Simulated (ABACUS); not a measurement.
# Ac (Fm-3m) in ABACUS: convergence with radial spacing of the orbitals

Aim: find how far radial spacing of the orbitals must go before the results for Ac settle, at PBEsol. This setting moves, with any that are tied to it; all else stays.

Everything below comes from runs of ABACUS 3.10.1. Logs are shortened: lines on timing, memory, paths and dates and some standing lists are left out, and cuts for length are marked.

### Step 1. The crystal as given

Symmetry: Fm-3m, No. 225, cubic system. Conventional cell: a = 5.311 Å, b = 5.311 Å, c = 5.311 Å, α = 90.00°, β = 90.00°, γ = 90.00°. Ac (site symmetry m-3m) has 12 Ac at 3.76 Å as nearest neighbours.

### Step 2. With radial spacing of the orbitals 0.08 bohr

The input, INPUT:

```
INPUT_PARAMETERS
suffix              Ac
calculation         scf
basis_type          lcao
pseudo_dir          ./
orbital_dir         ./
symmetry            1
dft_functional      pbesol
ecutwfc             100
pseudo_rcut         7
nspin               1
nbands              15
ks_solver           genelpa
smearing_method     mv
smearing_sigma      0.00734986
scf_thr             1e-07
scf_nmax            100
mixing_type         broyden
mixing_beta         0.7
cal_force           1
cal_stress          1
out_mul             1
lcao_dr             0.08
```

The input, STRU:

```
ATOMIC_SPECIES
Ac 227.0277 Ac.upf

NUMERICAL_ORBITAL
Ac_confined-atom_8au_3s2p3d1f.orb

LATTICE_CONSTANT
1.8897261246

LATTICE_VECTORS
0.0000000000 2.6555000000 2.6555000000
2.6555000000 0.0000000000 2.6555000000
2.6555000000 2.6555000000 0.0000000000

ATOMIC_POSITIONS
Direct

Ac
0.0
1
0.0000000000 0.0000000000 0.0000000000 1 1 1
```

The input, KPT:

```
K_POINTS
0
Gamma
8 8 8 0 0 0
```

Potentials or basis: PseudoDojo NC SR 0.4.1 PBE standard, unnamed-code NC actinides, DZP LCAO (the cutoffs set its grid).

Launch:

```
$ OMP_NUM_THREADS=1 mpirun -np 4 abacus > log
```

running log:

```text
[... set-up lines left out ...]
 LCAO ALGORITHM --------------- ION=   1  ELEC=   1--------------------------------

 Density error is 0.0204780273867
----------------------------------------------------------
     Energy           Rydberg                 eV
----------------------------------------------------------
 E_KohnSham     -310.3749708093      -4222.8681195904
 E_Harris       -312.3209095822      -4249.3439748609
 E_Fermi        1.1803717890         16.0597820889
----------------------------------------------------------

 LCAO ALGORITHM --------------- ION=   1  ELEC=   2--------------------------------

 Density error is 0.00410975317312
----------------------------------------------------------
     Energy           Rydberg                 eV
----------------------------------------------------------
 E_KohnSham     -310.3768773771      -4222.8940597754
 E_Harris       -310.6977288660      -4227.2594682367
 E_Fermi        1.1741265270         15.9748109396
----------------------------------------------------------

 LCAO ALGORITHM --------------- ION=   1  ELEC=   3--------------------------------

 Density error is 0.000647262754503
----------------------------------------------------------
     Energy           Rydberg                 eV
----------------------------------------------------------
 E_KohnSham     -310.3769703973      -4222.8953253808
 E_Harris       -310.3747753060      -4222.8654596312
 E_Fermi        1.1728582557         15.9575552241
----------------------------------------------------------

 LCAO ALGORITHM --------------- ION=   1  ELEC=   4--------------------------------

 Density error is 3.78174758731e-05
----------------------------------------------------------
     Energy           Rydberg                 eV
----------------------------------------------------------
 E_KohnSham     -310.3769705199      -4222.8953270484
 E_Harris       -310.3766209757      -4222.8905712555
 E_Fermi        1.1728672692         15.9576778582
----------------------------------------------------------

 LCAO ALGORITHM --------------- ION=   1  ELEC=   5--------------------------------

 Density error is 2.1625880069e-06
----------------------------------------------------------
     Energy           Rydberg                 eV
----------------------------------------------------------
 E_KohnSham     -310.3769705202      -4222.8953270523
 E_Harris       -310.3771432919      -4222.8976777325
 E_Fermi        1.1728698099         15.9577124269
----------------------------------------------------------

 LCAO ALGORITHM --------------- ION=   1  ELEC=   6--------------------------------

 Density error is 5.2146915868e-07
----------------------------------------------------------
     Energy           Rydberg                 eV
----------------------------------------------------------
 E_KohnSham     -310.3769705201      -4222.8953270515
 E_Harris       -310.3769484109      -4222.8950262406
 E_Fermi        1.1728689905         15.9577012789
----------------------------------------------------------

 LCAO ALGORITHM --------------- ION=   1  ELEC=   7--------------------------------

 Density error is 8.1742329365e-09
----------------------------------------------------------
     Energy           Rydberg                 eV
----------------------------------------------------------
 E_KohnSham     -310.3769705201      -4222.8953270520
 E_KS(sigma->0) -310.3768760472      -4222.8940416816
 E_Harris       -310.3769707700      -4222.8953304516
 E_band         -41.7680927878       -568.2840565065
 E_one_elec     -144.2004893751      -1961.9483098895
 E_Hartree      68.5954290180        933.2886913988
 E_xc           -33.3113191401       -453.2237482012
 E_Ewald        -201.4604020771      -2741.0093896193
 E_entropy(-TS) -0.0001889459        -0.0025707408
 E_descf        0.0000000000         0.0000000000
 E_exx          0.0000000000         0.0000000000
 E_Fermi        1.1728690683         15.9577023375
----------------------------------------------------------

 charge density convergence is achieved
 final etot is -4222.8953271 eV
 EFERMI = 15.957702337 eV

 STATE ENERGY(eV) AND OCCUPATIONS    NSPIN == 1
 1/29 kpoint (Cartesian) = 0.0000 0.0000 0.0000 (1067 pws)
       1       -58.0260     0.00390625
       2       -58.0260     0.00390625
       3       -58.0204     0.00390625
       4       -58.0204     0.00390625
       5       -58.0204     0.00390625
       6       -19.2291     0.00390625
       7        1.93494     0.00390625
       8        1.93494     0.00390625
       9        1.93494     0.00390625
      10        11.6911     0.00390625
      11        17.6444        0.00000
      12        17.6444        0.00000
      13        17.6444        0.00000
      14        18.9669        0.00000
      15        20.3475        0.00000

 2/29 kpoint (Cartesian) = 0.023536 0.023536 0.023536 (1067 pws)
       1       -58.0260      0.0312500
       2       -58.0260      0.0312500
       3       -58.0203      0.0312500
       4       -58.0203      0.0312500
       5       -58.0203      0.0312500
       6       -19.2001      0.0312500
       7        1.53610      0.0312500
       8        1.89094      0.0312500
       9        1.89094      0.0312500
      10        12.3074      0.0312500
      11        16.8666        0.00000
      12        17.8041        0.00000
      13        17.8041        0.00000
      14        19.6184        0.00000
      15        19.6184        0.00000

 3/29 kpoint (Cartesian) = 0.047072 0.047072 0.047072 (1061 pws)
       1       -58.0260      0.0312500
       2       -58.0260      0.0312500
       3       -58.0202      0.0312500
       4       -58.0201      0.0312500
       5       -58.0201      0.0312500
       6       -19.1293      0.0312500
       7       0.710596      0.0312500
       8        1.78863      0.0312500
       9        1.78863      0.0312500
      10        13.3688      0.0312500
      11        16.7213        0.00000
      12        17.8380        0.00000
      13        17.8380        0.00000
      14        19.4877        0.00000
      15        19.4877        0.00000

 4/29 kpoint (Cartesian) = 0.070608 0.070608 0.070608 (1059 pws)
       1       -58.0260      0.0312500
       2       -58.0260      0.0312500
       3       -58.0201      0.0312500
       4       -58.0198      0.0312500
       5       -58.0198      0.0312500
       6       -19.0571      0.0312500
       7      0.0102576      0.0312500
       8        1.69044      0.0312500
       9        1.69044      0.0312500
      10        13.6194      0.0312500
      11        17.5094        0.00000
      12        17.5094        0.00000
      13        18.1589        0.00000
      14        19.2786        0.00000
      15        20.1389        0.00000

 5/29 kpoint (Cartesian) = 0.094144 0.094144 0.094144 (1069 pws)
       1       -58.0260      0.0156250
       2       -58.0260      0.0156250
       3       -58.0200      0.0156250
       4       -58.0198      0.0156250
       5       -58.0198      0.0156250
       6       -19.0267      0.0156250
       7      -0.254159      0.0156250
       8        1.65314      0.0156250
       9        1.65314      0.0156250
      10        13.5758      0.0156250
      11        17.3540        0.00000
      12        17.3540        0.00000
      13        18.8172        0.00000
      14        19.7076        0.00000
      15        20.5373        0.00000

 6/29 kpoint (Cartesian) = 0.0000 0.0000 0.047072 (1070 pws)
       1       -58.0260      0.0234375
       2       -58.0259      0.0234375
       3       -58.0204      0.0234375
       4       -58.0202      0.0234375
       5       -58.0202      0.0234375
       6       -19.1905      0.0234375
       7        1.54455      0.0234375
       8        1.80640      0.0234375
       9        1.80640      0.0234375
      10        12.5281      0.0234375
      11        16.4655    3.12250e-17
      12        18.0241        0.00000
      13        18.0241        0.00000
      14        18.5742        0.00000
      15        20.0273        0.00000

[... levels at 23 further k points ...]

 correction force for each atom along direction 1 is 6.20904e-14
 correction force for each atom along direction 2 is 8.93065e-14
 correction force for each atom along direction 3 is 1.38816e-15
------------------------------------------------------------------------------------------
 TOTAL-FORCE (eV/Angstrom)
------------------------------------------------------------------------------------------
                       Ac1         0.0000000000         0.0000000000         0.0000000000
------------------------------------------------------------------------------------------

----------------------------------------------------------------
 TOTAL-STRESS (KBAR)
----------------------------------------------------------------
        44.3478375410         0.0000000000         0.0000000000
         0.0000000000        44.3478375410        -0.0000000000
         0.0000000000         0.0000000000        44.3478375410
----------------------------------------------------------------
 TOTAL-PRESSURE: 44.347838 KBAR

 --------------------------------------------
 !FINAL_ETOT_IS -4222.8953270519550642 eV
 --------------------------------------------
```

stdout:

```text
[... set-up lines left out ...]
 Self-consistent calculations for electrons
 ---------------------------------------------------------
 SPIN    KPOINTS         PROCESSORS  THREADS     NBASE
 1       29              4           4           31
 ---------------------------------------------------------
[... 20 lines left out ...]
 TOTAL-STRESS (KBAR)
----------------------------------------------------------------
        44.3478375410         0.0000000000         0.0000000000
         0.0000000000        44.3478375410        -0.0000000000
         0.0000000000         0.0000000000        44.3478375410
----------------------------------------------------------------
 TOTAL-PRESSURE: 44.347838 KBAR
```

Wall time 9.1 s (4 MPI ranks of Intel Xeon Platinum 8259CL at 2.50GHz (Skylake/Cascade Lake), shared host); peak memory 0.4 GiB.

Results:

```
Free energy            : -4222.8953 eV
Pressure               : 4.4 GPa
Band gap on the k mesh : none (metal or under the smearing width)
```

### Step 3. With radial spacing of the orbitals 0.04 bohr

Edit INPUT of step 2 so:

```diff
@@ -22,2 +22,2 @@
 out_mul             1
-lcao_dr             0.08
+lcao_dr             0.04
```

STRU is that of step 2.

KPT is that of step 2.

Potentials or basis: PseudoDojo NC SR 0.4.1 PBE standard, unnamed-code NC actinides, DZP LCAO (the cutoffs set its grid).

Launch:

```
$ OMP_NUM_THREADS=1 mpirun -np 4 abacus > log
```

Run time: 7.9 s. Hardware: 4 MPI ranks of Intel Xeon Platinum 8259CL at 2.50GHz (Skylake/Cascade Lake), shared host; peak memory 0.4 GiB.

What came out:

* Free energy: -4222.8953 eV
* Pressure: 4.4 GPa
* Band gap on the k mesh: none (metal or under the smearing width)

### Step 4. With radial spacing of the orbitals 0.02 bohr

Edit INPUT of step 3 so:

```diff
@@ -22,2 +22,2 @@
 out_mul             1
-lcao_dr             0.04
+lcao_dr             0.02
```

STRU is that of step 3.

KPT is that of step 3.

Launch:

```
$ OMP_NUM_THREADS=1 mpirun -np 4 abacus > log
```

Wall time 7.8 s (4 MPI ranks of Intel Xeon Platinum 8259CL at 2.50GHz (Skylake/Cascade Lake), shared host); peak memory 0.4 GiB.

It converged, with:

```
Free energy            : -4222.8953 eV
Pressure               : 4.4 GPa
Band gap on the k mesh : none (metal or under the smearing width)
```

### Step 5. With radial spacing of the orbitals 0.01 bohr

Edit INPUT of step 4 so:

```diff
@@ -22,2 +22,2 @@
 out_mul             1
-lcao_dr             0.02
+lcao_dr             0.01
```

STRU is that of step 4.

KPT is that of step 4.

Launch:

```
$ OMP_NUM_THREADS=1 mpirun -np 4 abacus > log
```

Wall time 7.8 s (4 MPI ranks of Intel Xeon Platinum 8259CL at 2.50GHz (Skylake/Cascade Lake), shared host); peak memory 0.4 GiB.

Results (log left out):

```yaml
Free_energy: -4222.8953 eV
Pressure: 4.4 GPa
Band_gap_on_the_k_mesh: none (metal or under the smearing width)
```

### Step 6. With radial spacing of the orbitals 0.005 bohr

Edit INPUT of step 5 so:

```diff
@@ -22,2 +22,2 @@
 out_mul             1
-lcao_dr             0.01
+lcao_dr             0.005
```

STRU is that of step 5.

KPT is that of step 5.

Potentials or basis: PseudoDojo NC SR 0.4.1 PBE standard, unnamed-code NC actinides, DZP LCAO (the cutoffs set its grid).

Launch:

```
$ OMP_NUM_THREADS=1 mpirun -np 4 abacus > log
```

Run time: 8.7 s. Hardware: 4 MPI ranks of Intel Xeon Platinum 8259CL at 2.50GHz (Skylake/Cascade Lake), shared host; peak memory 0.4 GiB.

It converged, with:

```
Free energy            : -4222.8953 eV
Pressure               : 4.4 GPa
Band gap on the k mesh : none (metal or under the smearing width)
```

### Step 7. Summary

| radial spacing of the orbitals | energy less the tightest run, at zero smearing (meV/atom) | SCF cycles | CPU time (s) |
| --- | --- | --- | --- |
| 0.08 bohr | 0.00 | 7 | 34 |
| 0.04 bohr | 0.00 | 7 | 31 |
| 0.02 bohr | 0.00 | 7 | 31 |
| 0.01 bohr | 0.00 | 7 | 31 |
| 0.005 bohr | 0.00 | 7 | 34 |

Against the tightest run, the energy stays within 1 meV/atom from 0.08 bohr on. The tightest run that finished is the yardstick and may itself not be fully converged.

Caveats: the atomic orbitals were generated for these runs and aren't a published set; the potentials were made for another functional, which shifts forces and pressure; spin-orbit coupling is left out, which moves the levels of the heavy elements; the basis of atomic orbitals isn't converged, which shifts pressures, moduli and gaps.
